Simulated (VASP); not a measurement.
A run of VASP 6.6.1 is set up as follows.

Contents of INCAR:

```
SYSTEM = MnSi
ALGO = Normal
EDIFF = 1E-7
ENCUT = 520
GGA = PS
ISIF = 2
ISMEAR = 0
ISPIN = 2
LASPH = .TRUE.
LCHARG = .FALSE.
LMAXMIX = 4
LORBIT = 11
LREAL = .FALSE.
LWAVE = .FALSE.
MAGMOM = 4 0
NBANDS = 20
NELM = 150
PREC = Accurate
SIGMA = 0.1
```

KPOINTS

```
k-points
0
G
  6 6 6
  0 0 0
```

File POSCAR:

```
MnSi
1.0
    2.8387788921      0.0000000000      0.0000000000
    0.0000000000      2.8387788921      0.0000000000
    0.0000000000      0.0000000000      2.8387788921
Mn Si
1 1
Direct
    0.5000000000      0.5000000000      0.5000000000
    0.0000000000      0.0000000000      0.0000000000
```

Potentials or basis: VASP PAW PBE potentials, release 64 (Mn_pv, Si).

The run is started by

```bash
$ cat potpaw_PBE.64/Mn_pv/POTCAR potpaw_PBE.64/Si/POTCAR > POTCAR
$ mpirun -np 1 vasp_std > vasp.out
```

Q: Estimate the pressure.

A: -15.6 GPa.

Q: What does it give for the site moments?

A: Mn +0.58; Si -0.03 μB.

Q: What does it give for the net moment?

A: 0.56 μB per cell.

Caveat: the k mesh is coarse (spacing up to 0.37 Å⁻¹), so the values aren't converged; so large a pressure means that the cell lies far from this level's equilibrium, or that cutoff or potentials fall short; the potentials were made for another functional, which shifts forces and pressure.

Run time: the PBEsol single point behind this (2 atoms in its input) took 16 s (wall time) on one MPI rank of Intel Xeon Platinum 8259CL (Skylake/Cascade Lake). The host was shared with other jobs.
